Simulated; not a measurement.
# MoSe2: one candidate structure

Where does MoSe2 go from the start given, structure listed in a database for this formula (P-3m1, No. 164)?

Method: DFT PBE, scalar-relativistic, plane waves, PAW.

## (1) The structure to begin with

The structure is trigonal, space group P-3m1 (No. 164). The conventional cell has a = 3.321 Å, b = 3.321 Å, c = 36.044 Å, α = 90.00°, β = 90.00°, γ = 120.00°. Mo (site symmetry 3m) is surrounded by 6 Se at 2.53 Å. Around Se (site symmetry 3m) lie 3 Mo at 2.53 Å.

Coordinates:

```
Mo Se
1.0
     3.32115    0.00000    0.00000
    -1.66058    2.87620    0.00000
     0.00000    0.00000   36.04450
Mo Se
4 8
Direct
  0.66667 0.33333 0.90556
  0.66667 0.33333 0.28254
  0.33333 0.66667 0.71746
  0.33333 0.66667 0.09444
  0.33333 0.66667 0.95146
  0.33333 0.66667 0.32838
  0.66667 0.33333 0.76336
  0.66667 0.33333 0.14033
  0.33333 0.66667 0.85967
  0.33333 0.66667 0.23664
  0.66667 0.33333 0.67162
  0.66667 0.33333 0.04854
```

## (2) Quick check of gap, pressure and forces

input.yaml

```yaml
crystal:
  lattice:
    - [3.3211509288, 0.0, 0.0]
    - [-1.6605754644, 2.8762010742, 0.0]
    - [0.0, 0.0, 36.0444960177]
  atoms:
    - { symbol: Mo, position: [0.66666667, 0.33333333, 0.90556439], spin: 1.0 }
    - { symbol: Mo, position: [0.66666667, 0.33333333, 0.28254231], spin: 1.0 }
    - { symbol: Mo, position: [0.33333333, 0.66666667, 0.71745769], spin: 1.0 }
    - { symbol: Mo, position: [0.33333333, 0.66666667, 0.09443561], spin: 1.0 }
    - { symbol: Se, position: [0.33333333, 0.66666667, 0.95146453] }
    - { symbol: Se, position: [0.33333333, 0.66666667, 0.32838309] }
    - { symbol: Se, position: [0.66666667, 0.33333333, 0.7633636] }
    - { symbol: Se, position: [0.66666667, 0.33333333, 0.14033439] }
    - { symbol: Se, position: [0.33333333, 0.66666667, 0.85966561] }
    - { symbol: Se, position: [0.33333333, 0.66666667, 0.2366364] }
    - { symbol: Se, position: [0.66666667, 0.33333333, 0.67161691] }
    - { symbol: Se, position: [0.66666667, 0.33333333, 0.04853547] }
basis:
  ecutwfc: 420
kpoints:
  mp_grid: { grid: [6, 6, 1] }
hamiltonian:
  xc: pbe
scf:
  occupations: { method: gaussian, width: 0.1 }
  lower_state_search: "off"
output:
  forces: true
  stress: true
  eigenvalues: true
  populations: true
magnetization:
  spin_polarized: true
```

The run is started by

```
$ dft run input.yaml --threads 4 --pin off --max-ram 8192MiB --backend cpu --events-out ev --progress --plain --runs-dir out
```

Log:

```text
Warning: RAYON_NUM_THREADS=4 ignored (pool sized by the plan → 4); use --threads N
Engine: dft, aarch64-unknown-linux-gnu
Pseudopotentials: kind: paw
Pseudopotential: Mo, paw, valence charge 14, recommended cutoff 420 eV (normal), Mo.paw
Pseudopotential: Se, paw, valence charge 16, recommended cutoff 420 eV (normal), Se.paw
Functional definition: PBE
  parameter kappa = 0.804
  parameter beta = 0.06672455060314922
  exchange = pbe_x(kappa = kappa, mu = beta*pi^2/3)
  correlation = pbe_c(beta = beta)
Crystal: 12 atoms, lattice volume = 344.308 Å³
Basis set: ecut = 420 eV, 6841 PW (Γ), exchange–correlation on 48×48×486 points (8 copies of the dense FFT grid, shifted against one another)
Bands: 113, of which v1, the nominal top of the filled ones, is band 92 counted from 1 (91 counted from 0)
Symmetry: 12 space group operations
Space group: P-3m1 (ITA 164), of the structure as read, at distance tolerance 7.0e-5 Å
Magnetic group: BNS 164.85 (UNI 1315), of the structure as read, at distance tolerance 7.0e-5 Å
k-points: 7 of 36
Non-local potential: Mo, projectors of the file, l = 0: 3, l = 1: 2, l = 2: 2, l = 3: 1
Non-local potential: Se, projectors of the file, l = 0: 2, l = 1: 2, l = 2: 3, l = 3: 1
PAW form: soft (Blöchl's): semilocal exchange-correlation on the pseudo side does not see the compensation charge
PAW one-centre angular grid: Mo, 590 points (default); XC on 64 Gauss nodes
PAW one-centre angular grid: Se, 590 points (default); XC on 64 Gauss nodes
Initial density: superposition of atomic densities (neutral atoms: chi_scale 0, normalization atom)
Starting moments: Σ|m| = 4 μB on 4 of 12 sites
Initial wavefunctions: pseudopotential atomic-orbital guess
Functional: x = pbe(κ = 0.804, μ = 0.2195149727645171), c = pbe(β = 0.06672455060314922)
SCF iter   1: F=—  HF=-63588.365372 eV  |F-HF|=—  |Δ(HF+E_count)|=         —  Δρ=4.76e-2 (↑4.76e-2 ↓2.06e-2)  dr2=1.84e1  dr2_m=1.43e0  M=0.000 μB ∫|m|=1.072 μB  β_m=0.30  ethr=3.10e-3  ⟨swp⟩=7.1  Hψ=5985  notcnv=0  defer=5
preconditioner: auto → Resta (q_TF=auto, 2.458 Å⁻¹)  ε∞=4.4  [insulator: Δε(μ)=0.726 eV  Ē_g=9.179 eV  σ=0.100 eV  W_gap=1.00  n_scr=106 (ndim 8)  ℏωp=17.0 eV  f_vac=0.276  D(μ)=0.00/eV (n_scr^D=0)  ε∞_Penn≈4.4  vacuum switching on, ρ_ref=6.1e-3 e/Å³]
spin=Collinear: Resta preconditioning applied to the charge; magnetization (m = ρ↑ − ρ↓) channel mixes plain (no charge-response kernel on spin).
SCF iter   2: F=—  HF=-63585.400039 eV  |F-HF|=—  |Δ(HF+E_count)|=    2.97e0  Δρ=2.32e-2 (↑2.32e-2 ↓1.55e-2)  dr2=2.91e0  dr2_m=7.12e-1  M=0.000 μB ∫|m|=1.003 μB  β_m=0.30  ethr=3.10e-3  ⟨swp⟩=2.1  Hψ=2408  notcnv=0  defer=187
SCF iter   3: F=—  HF=-63585.028548 eV  |F-HF|=—  |Δ(HF+E_count)|=   3.71e-1  Δρ=1.46e-2 (↑1.46e-2 ↓1.26e-2)  dr2=1.34e0  dr2_m=3.84e-1  M=0.000 μB ∫|m|=0.815 μB  β_m=0.30  ethr=1.58e-3  ⟨swp⟩=2.0  Hψ=1665  notcnv=0  defer=187
SCF iter   4: F=—  HF=-63584.787354 eV  |F-HF|=—  |Δ(HF+E_count)|=   2.41e-1  Δρ=8.45e-3 (↑8.45e-3 ↓8.15e-3)  dr2=7.11e-2  dr2_m=2.04e-1  M=0.000 μB ∫|m|=0.675 μB  β_m=0.30  ethr=7.28e-4  ⟨swp⟩=2.0  Hψ=1941  notcnv=0  defer=187
SCF iter   5: F=—  HF=-63584.819639 eV  |F-HF|=—  |Δ(HF+E_count)|=   3.23e-2  Δρ=6.74e-3 (↑5.41e-3 ↓6.74e-3)  dr2=2.93e-2  dr2_m=1.13e-1  M=0.000 μB ∫|m|=0.553 μB  β_m=0.30  ethr=3.86e-5  ⟨swp⟩=2.1  Hψ=2215  notcnv=0  defer=183
SCF iter   6: F=—  HF=-63584.842282 eV  |F-HF|=—  |Δ(HF+E_count)|=   2.26e-2  Δρ=4.79e-3 (↑4.79e-3 ↓4.22e-3)  dr2=5.77e-3  dr2_m=6.33e-2  M=0.000 μB ∫|m|=0.446 μB  β_m=0.30  ethr=1.59e-5  ⟨swp⟩=2.0  Hψ=1864  notcnv=0  defer=183
SCF iter   7: F=—  HF=-63584.856466 eV  |F-HF|=—  |Δ(HF+E_count)|=   1.42e-2  Δρ=3.70e-3 (↑3.06e-3 ↓3.70e-3)  dr2=9.24e-3  dr2_m=3.57e-2  M=0.000 μB ∫|m|=0.363 μB  β_m=0.30  ethr=3.13e-6  ⟨swp⟩=2.1  Hψ=1951  notcnv=0  defer=183
Mixer restart at iter 7: flushing history
spin-set hold released at iteration 7 (site moments contracting): the magnetisation degrees of freedom join the quasi-Newton model from the next iteration; the mixer history was flushed
SCF iter   8: F=—  HF=-63584.862682 eV  |F-HF|=—  |Δ(HF+E_count)|=   6.22e-3  Δρ=2.60e-3 (↑2.60e-3 ↓2.51e-3)  dr2=4.93e-4  dr2_m=2.05e-2  M=0.000 μB ∫|m|=0.294 μB  β_m=0.65  ethr=3.13e-6  ⟨swp⟩=1.9  Hψ=1712  notcnv=0  defer=183
SCF iter   9: F=—  HF=-63584.876240 eV  |F-HF|=—  |Δ(HF+E_count)|=   1.36e-2  Δρ=1.48e-3 (↑2.11e-4 ↓1.48e-3)  dr2=2.61e-2  dr2_m=1.37e-3  M=0.000 μB ∫|m|=0.110 μB  β_m=0.65  ethr=2.68e-7  ⟨swp⟩=3.3  Hψ=3006  notcnv=0  defer=183
SCF iter  10: F=—  HF=-63584.873900 eV  |F-HF|=—  |Δ(HF+E_count)|=   2.34e-3  Δρ=1.76e-4 (↑1.76e-4 ↓1.71e-4)  dr2=1.35e-5  dr2_m=9.32e-5  M=0.000 μB ∫|m|=0.040 μB  β_m=0.82  ethr=2.68e-7  ⟨swp⟩=2.8  Hψ=2924  notcnv=0  defer=183
SCF iter  11: F=—  HF=-63584.874143 eV  |F-HF|=—  |Δ(HF+E_count)|=   2.42e-4  Δρ=3.21e-5 (↑3.21e-5 ↓3.01e-5)  dr2=1.50e-6  dr2_m=2.85e-6  M=0.000 μB ∫|m|=0.007 μB  β_m=0.91  ethr=7.36e-9  ⟨swp⟩=3.0  Hψ=3346  notcnv=0  defer=183
SCF iter  12: F=—  HF=-63584.874150 eV  |F-HF|=—  |Δ(HF+E_count)|=   7.27e-6  Δρ=3.63e-6 (↑3.63e-6 ↓3.21e-6)  dr2=3.98e-7  dr2_m=8.41e-9  M=0.000 μB ∫|m|=0.000 μB  β_m=0.81  ethr=8.16e-10  ⟨swp⟩=3.0  Hψ=2994  notcnv=0  defer=183
SCF iter  13: F=—  HF=-63584.874150 eV  |F-HF|=—  |Δ(HF+E_count)|=   2.60e-8  Δρ=2.36e-6 (↑2.23e-6 ↓2.36e-6)  dr2=2.38e-7  dr2_m=3.05e-9  M=0.000 μB ∫|m|=0.000 μB  β_m=0.83  ethr=2.16e-10  ⟨swp⟩=2.0  Hψ=2631  notcnv=0  defer=183
iter 14 did not close the SCF: its close was put off for a magnetic moment that had not settled (scf_convergence_deferred on its scf_iter line)
SCF iter  14: F=-63584.874150 eV  HF=-63584.874150 eV  |F-HF|=4.81e-8  |Δ(HF+E_count)|=   6.64e-8  Δρ=1.37e-6 (↑1.37e-6 ↓1.33e-6)  dr2=8.16e-8  dr2_m=6.01e-10  M=0.000 μB ∫|m|=0.000 μB  β_m=0.76  ethr=5.43e-11  ⟨swp⟩=11.1  Hψ=7202  notcnv=0
iter 15 did not close the SCF: its close was put off for a magnetic moment that had not settled (scf_convergence_deferred on its scf_iter line)
SCF iter  15: F=-63584.874150 eV  HF=-63584.874150 eV  |F-HF|=1.39e-9  |Δ(HF+E_count)|=   1.21e-8  Δρ=7.35e-7 (↑7.35e-7 ↓5.40e-7)  dr2=1.27e-8  dr2_m=2.40e-10  M=0.000 μB ∫|m|=0.000 μB  β_m=0.82  ethr=4.44e-11  ⟨swp⟩=2.7  Hψ=4569  notcnv=0
SCF iter  16: F=-63584.874150 eV  HF=-63584.874150 eV  |F-HF|=1.37e-9  |Δ(HF+E_count)|=   7.05e-9  Δρ=2.83e-7 (↑2.83e-7 ↓2.53e-7)  dr2=2.37e-9  dr2_m=2.79e-11  M=0.000 μB ∫|m|=0.000 μB  ethr=6.88e-12  ⟨swp⟩=2.6  Hψ=4209  notcnv=0
WARN: the starting moments were not kept: the SCF closed with an absolute magnetisation of 1.8e-5 μB, where they sum to 4 μB in size (4 sites). That is at most 0.1 of that sum. Measured as dr2_m measures the in/out step, that magnetisation stands 9.3e-12 eV from none, at or under the dr2_threshold of 1.0e-7 eV: it is no larger than a step whose dr2_m would equal this threshold. The system may hold no moment; this SCF shows only that its start led to no more than that. To try another start: raise the starting moments (crystal.atoms[].spin, magnetization.per_species, magnetization.initial_magnetization, or on a non-collinear deck that types none of these the spinor_matrix: blocks that start its atoms; where the total moment is fixed, keep their sum and leave initial_magnetization as it is; typed ones take the place of any that the run laid by itself, positive ones on a crystal's lanthanoids without a Hubbard term where scf.initial_density.shell_occupations: [] is typed) or, if the notice of its spin-set hold's release reads "site moments contracting" or "site moments show no strong build", lengthen the hold (scf.mixing.spin_hold: { on: { confirm: 4 } }). Each may lead to a state that holds a moment. A second SCF, from the converged charge density, with the starting moments and any scf.initial_density.shell_occupations laid on it anew, would have followed, and was not run: the deck does not ask for one (magnetization.retry_lost_moments is false, the default). To let it run, set magnetization.retry_lost_moments: true and run the deck again, where that key's refused combinations let it; where memory then withholds it, that run's warning says so.
SCF 1 converged in 16 iterations: F = -63584.874150 eV  dr2 = 2.37e-9
SCF converged after 16 iterations
Magnetization: 0.0000 μB (92.0000 up, 92.0000 down)
Absolute magnetization: 0.0000 μB (∫|ρ↑−ρ↓|, with the PAW one-centre terms)
Spin contamination: 0.0000 ħ² per cell (⟨S²⟩ above its minimum at these occupations)
Per-site moments (μB) at R_I (Å): [(-1.8343779956965924e-6, 1.0446691955420344), (-1.827377069325182e-6, 1.0441060524582395), (-1.8273770695319509e-6, 1.0441060524582406), (-1.8343779958611804e-6, 1.0446691955420346), (7.927182513062217e-7, 1.0446824051756096), (7.731482008505673e-7, 1.0441060524582395), (7.816559140916867e-7, 1.0447384514837823), (7.800530066008646e-7, 1.0446691955420346), (7.800530066701135e-7, 1.0446691955420344), (7.816559140955375e-7, 1.044738451483783), (7.731482010267934e-7, 1.0441060524582406), (7.927182512268681e-7, 1.0446824051756096)]
Free energy (F): -63584.874150 eV
Harris-Foulkes:  -63584.874150 eV  (|F-HF|=1.37e-9)
Internal energy: -63584.874150 eV  (E = F + TS)
E sigma→0 (E₀):  -63584.874150 eV
Fermi energy:    7.695885 eV
--- Per-component energies (eV) ---
  E_band       = -4201.626271
  E_kinetic    = 2715.443246
  E_local      = -153411.760917  (includes V_loc(G=0)·N_el)
  E_nonlocal   = -4191.650441
  E_hartree    = 75608.738312
  E_xc         = -1570.174582
  E_vxc        = -1704.981043  (∫ρ·V_xc dr)
  E_paw        = -28096.680025  (= ΣΔE_a)
  E_vpaw       = 1173.852144  (= ΣTr[D̂ρ^β])
  E_aug_tail   = -0.004501  (compensation charges beyond the density's cutoff)
  E_ewald      = 45361.214757
  E_smearing   = -0.000000  (= −TS)
  E_closure    = -0.000000  (closes the sum)
  Σ components = -63584.874150   (vs F -63584.874150, Δ=0.00e0)
--- Forces (eV/Å), atoms counted from 1 ---
  atom   1  Mo     0.00000000     0.00000000     0.00188787
  atom   2  Mo    -0.00000000    -0.00000000    -0.01078138
  atom   3  Mo     0.00000000     0.00000000     0.01078138
  atom   4  Mo     0.00000000     0.00000000    -0.00188787
  atom   5  Se     0.00000000     0.00000000     0.20688460
  atom   6  Se     0.00000000     0.00000000     0.26387168
  atom   7  Se     0.00000000    -0.00000000     0.20531768
  atom   8  Se     0.00000000    -0.00000000     0.20457489
  atom   9  Se    -0.00000000     0.00000000    -0.20457489
  atom  10  Se    -0.00000000     0.00000000    -0.20531768
  atom  11  Se    -0.00000000    -0.00000000    -0.26387168
  atom  12  Se    -0.00000000    -0.00000000    -0.20688460
  max |Σ_I F_I| component: 1.11e-16 eV/Å
--- Stress (GPa, compression-positive) ---
        0.563209       0.000000      -0.000000
        0.000000       0.563209       0.000000
       -0.000000      -0.000000       1.794942
  P = ⅓ Tr σ = 0.9738 GPa (9.738 kbar)
--- Band table (eV; the first three rows and the last of 14) ---
  k-point 0 ↑: bands = ["-53.9438", "-53.9438", "-53.9420", "-53.9420", "-40.4904", "-40.4904", "-40.4904", "-40.4904", "-40.4897", "-40.4897", "-40.4897", "-40.4897", "-40.4876", "-40.4876", "-40.4876", "-40.4876", "-40.4811", "-40.4811", "-40.4811", "-40.4811", "-40.4508", "-40.4508", "-40.4508", "-40.4508", "-40.4496", "-40.4496", "-40.4496", "-40.4496", "-40.4479", "-40.4479", "-40.4479", "-40.4479", "-40.4387", "-40.4387", "-40.4387", "-40.4387", "-40.4353", "-40.4353", "-40.4329", "-40.4328", "-40.4319", "-40.4319", "-40.4215", "-40.4215", "-28.0879", "-28.0879", "-28.0861", "-28.0861", "-27.9265", "-27.9265", "-27.9264", "-27.9264", "-27.9250", "-27.9250", "-27.9250", "-27.9250", "-7.3768", "-7.3422", "-7.2949", "-7.2601", "-6.3711", "-6.3107", "-6.2393", "-6.1918", "1.1704", "1.3351", "1.5664", "1.7571", "4.4315", "4.6838", "4.6838", "4.6853", "4.6853", "4.6878", "4.6878", "4.6899", "4.6899", "4.8128", "5.3305", "5.6692", "5.6692", "5.6748", "5.6748", "5.6821", "5.6821", "5.6871", "5.6871", "5.8358", "6.4506", "6.7559", "6.9954", "7.1191", "9.7006", "9.7006", "9.7097", "9.7097", "9.7228", "9.7228", "9.7297", "9.7297", "9.9375", "9.9375", "9.9670", "9.9670", "9.9986", "9.9986", "10.0174", "10.0174", "11.5916", "11.8320", "12.3643", "12.6586", "12.6962"]
  k-point 1 ↑: bands = ["-53.9386", "-53.9386", "-53.9368", "-53.9368", "-40.4902", "-40.4902", "-40.4897", "-40.4897", "-40.4894", "-40.4894", "-40.4887", "-40.4887", "-40.4875", "-40.4875", "-40.4866", "-40.4866", "-40.4811", "-40.4811", "-40.4802", "-40.4802", "-40.4510", "-40.4510", "-40.4509", "-40.4509", "-40.4501", "-40.4500", "-40.4497", "-40.4497", "-40.4482", "-40.4482", "-40.4480", "-40.4480", "-40.4390", "-40.4390", "-40.4389", "-40.4389", "-40.4348", "-40.4348", "-40.4324", "-40.4323", "-40.4314", "-40.4314", "-40.4211", "-40.4211", "-28.0745", "-28.0744", "-28.0726", "-28.0726", "-27.9878", "-27.9878", "-27.9863", "-27.9863", "-27.9404", "-27.9404", "-27.9389", "-27.9389", "-7.0187", "-6.9856", "-6.9401", "-6.9064", "-6.1709", "-6.1162", "-6.0525", "-6.0106", "1.5907", "1.7472", "1.9722", "2.1624", "3.8366", "3.8410", "3.8495", "3.8685", "3.8912", "4.1059", "4.3271", "4.4546", "5.0336", "5.0379", "5.0443", "5.0497", "5.1470", "5.1556", "5.1660", "5.1729", "5.6598", "5.7567", "5.9392", "6.1739", "6.3663", "6.5209", "6.6017", "6.6343", "8.8579", "8.9408", "9.0437", "9.1439", "9.1599", "9.3453", "9.3860", "9.4135", "9.4378", "9.4720", "9.5165", "9.5473", "10.1501", "10.1816", "10.2157", "10.2363", "12.1671", "12.4689", "13.6443", "13.9052", "13.9963"]
  k-point 2 ↑: bands = ["-53.9281", "-53.9281", "-53.9263", "-53.9263", "-40.4903", "-40.4903", "-40.4895", "-40.4895", "-40.4875", "-40.4875", "-40.4874", "-40.4874", "-40.4868", "-40.4868", "-40.4847", "-40.4847", "-40.4810", "-40.4810", "-40.4782", "-40.4782", "-40.4514", "-40.4514", "-40.4513", "-40.4513", "-40.4507", "-40.4506", "-40.4499", "-40.4498", "-40.4487", "-40.4487", "-40.4483", "-40.4483", "-40.4396", "-40.4396", "-40.4391", "-40.4391", "-40.4339", "-40.4339", "-40.4314", "-40.4313", "-40.4305", "-40.4305", "-40.4201", "-40.4201", "-28.1085", "-28.1085", "-28.1071", "-28.1071", "-28.0475", "-28.0475", "-28.0456", "-28.0456", "-27.9682", "-27.9682", "-27.9667", "-27.9667", "-6.1669", "-6.1411", "-6.1051", "-6.0786", "-5.7006", "-5.6632", "-5.6219", "-5.5961", "1.8506", "1.9127", "1.9941", "2.0523", "2.7289", "2.7427", "2.7785", "2.9205", "2.9529", "3.0745", "3.1745", "3.2354", "4.3766", "4.3872", "4.4011", "4.4110", "5.0852", "5.1859", "5.3257", "5.4457", "5.7668", "5.7845", "5.8068", "5.8223", "5.8523", "5.9015", "5.9452", "5.9691", "8.6450", "8.7637", "8.8289", "8.8533", "8.8847", "8.9065", "8.9317", "9.0954", "9.6558", "9.8544", "10.1058", "10.3131", "10.6708", "10.7311", "10.8038", "10.8531", "13.3908", "13.5314", "13.6364", "13.7719", "13.9947"]
  k-point 6 ↓: bands = ["-53.9202", "-53.9202", "-53.9184", "-53.9184", "-40.4884", "-40.4884", "-40.4878", "-40.4878", "-40.4873", "-40.4873", "-40.4872", "-40.4872", "-40.4854", "-40.4854", "-40.4851", "-40.4851", "-40.4789", "-40.4789", "-40.4787", "-40.4787", "-40.4523", "-40.4522", "-40.4514", "-40.4514", "-40.4507", "-40.4506", "-40.4501", "-40.4501", "-40.4492", "-40.4492", "-40.4485", "-40.4485", "-40.4399", "-40.4399", "-40.4393", "-40.4393", "-40.4333", "-40.4333", "-40.4306", "-40.4306", "-40.4298", "-40.4298", "-40.4194", "-40.4194", "-28.1102", "-28.1102", "-28.1088", "-28.1088", "-28.0779", "-28.0779", "-28.0765", "-28.0765", "-28.0272", "-28.0272", "-28.0253", "-28.0253", "-5.3540", "-5.3540", "-5.3488", "-5.3488", "-5.2294", "-5.2294", "-5.2226", "-5.2226", "1.8239", "1.8499", "1.8846", "1.9103", "2.3655", "2.3655", "2.3819", "2.3819", "2.8591", "2.9025", "2.9548", "2.9906", "3.3982", "3.3982", "3.4609", "3.4609", "3.9382", "3.9382", "4.0203", "4.0203", "4.8026", "4.8026", "4.8385", "4.8385", "6.8236", "6.8514", "6.8882", "6.9157", "8.2996", "8.2996", "8.3006", "8.3006", "9.2328", "9.3982", "9.6169", "9.7891", "9.9221", "9.9221", "9.9469", "9.9469", "11.1759", "11.1759", "11.2226", "11.2226", "12.9111", "13.2274", "13.6475", "13.8022", "13.8022"]
--- Löwdin populations: 12 sites ---
  site symbol       q [e]    m [muB]
     0     Mo     13.7518    -0.0000
     1     Mo     13.7504    -0.0000
     2     Mo     13.7504    -0.0000
     3     Mo     13.7518    -0.0000
     4     Se     16.0402     0.0000
     5     Se     16.0388     0.0000
     6     Se     16.0410     0.0000
     7     Se     16.0401     0.0000
     8     Se     16.0401     0.0000
     9     Se     16.0410     0.0000
    10     Se     16.0388     0.0000
    11     Se     16.0402     0.0000
  spilling = 0.003671 (of n_electrons = 184.000000)
```

Run time: 17 s. Hardware: 4 threads of an Arm CPU, shared host; peak memory 1.3 GiB.

Per atom:

```tsv
atom	Löwdin electrons
Mo1	13.75
Mo2	13.75
Mo3	13.75
Mo4	13.75
Se5	16.04
Se6	16.04
Se7	16.04
Se8	16.04
Se9	16.04
Se10	16.04
Se11	16.04
Se12	16.04
```

The Löwdin counts miss 0.68 of the 184 electrons, which the atomic orbitals do not span, so they are no charges.

Read-out: pressure 1.0 GPa, largest force 0.26 eV/Å, gap on this mesh 1.17 eV. By this gap the next run takes a mesh of 9×9×1 and a smearing of 0.02 eV.

(Part 1 of 3 ends here.)
